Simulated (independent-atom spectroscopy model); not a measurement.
# Electron backscattering and penetration of VIr

Material: VIr, density 14.415 g/cm³ (from a cell in the Crystallography Open Database). Monte Carlo simulation with 6000 electron tracks, free-atom Dirac elastic cross sections and the Joy-Luo stopping power; no straggling, secondaries or channelling.

Input settings:

```yaml
task: "sem"
elements: ["V", "Ir"]
counts: [1, 1]
density: 14.415   # g/cm^3
beam_energy: [5, 7, 25]   # keV
tilt: 0   # deg
```

Beam tilt 0° from the normal.

```csv
beam (keV),backscatter coefficient,mean exit energy / beam energy,depth holding 99 % of tracks (nm),median deposition depth (nm),radius holding 90 % of exits (nm)
5,0.41,0.74,87,24,40
7,0.41,0.74,140,40,70
25,0.44,0.76,980,280,510
```

Run: 1.2 s of CPU time on 1 thread of Intel(R) Xeon(R) Processor @ 2.60GHz (shared host), peak memory 0.87 GiB.
